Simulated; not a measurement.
# KNaSiF₆: field gradients at two levels of theory

Cell: a structure deposited in the COD whose atoms were relaxed with PBE, the cell held.

Space group Pnma (No. 62); a = 9.3246, b = 5.4992, c = 9.7892 Å.

| site | Wyckoff | site symmetry | x | y | z |
| --- | --- | --- | --- | --- | --- |
| K | 4c | .m. | 0.5204 | 0.2500 | 0.1758 |
| Na | 4c | .m. | 0.3726 | 0.2500 | 0.5527 |
| Si | 4c | .m. | 0.2309 | 0.2500 | 0.9210 |
| F13 | 8d | 1 | 0.3273 | 0.4712 | 0.0037 |
| F21 | 8d | 1 | 0.1307 | 0.0285 | 0.8458 |
| F29 | 4c | .m. | 0.1102 | 0.2500 | 0.0561 |
| F33 | 4c | .m. | 0.3499 | 0.2500 | 0.7886 |

One atom of each set is listed.

First run. Level of theory: DFT, PBE, plane waves and PAW, scalar-relativistic, 420 eV cutoff, Γ-centred 3×5×3 k-points, Fermi–Dirac smearing 0.02 eV.

```
site  V_zz (10²¹ V/m²)     η
   K             -1.14  0.75
  Na             -0.51  0.70
  Si              0.45  0.52
 F13             11.31  0.09
 F21             11.69  0.01
 F29             10.94  0.05
 F33             12.14  0.06
```

Second run. The same atoms and settings, except that the gradients are read without the response of the frozen cores to their surroundings (frozen_core: stored), which the first run includes.

Task: Given the first result, estimate the second.

Result: 

| site | V_zz | η | change of V_zz |
| --- | --- | --- | --- |
| K | -1.12 | 0.74 | +0.02 |
| Na | -0.50 | 0.70 | +0.01 |
| Si | 0.43 | 0.57 | -0.02 |
| F13 | 11.57 | 0.09 | +0.26 |
| F21 | 11.97 | 0.01 | +0.28 |
| F29 | 11.20 | 0.05 | +0.26 |
| F33 | 12.43 | 0.06 | +0.29 |

The largest change of V_zz is on F33, from 12.14 to 12.43. In per cent, |V_zz| changes by -1 on K, -2 on Na, +2 on F (all sites that start above 0.5).

Cost: of two timed runs behind this (inputs of 36 atoms), the shorter needed 2 min of wall time and the longer 8.8 min, on one thread of Arm Neoverse V1. Launch command: `dft run input.yaml --threads 1 --pin off --max-ram 3072MiB --backend cpu --events-out ev --progress --plain --runs-dir out`. The hosts were shared with other jobs. The program was a development build.
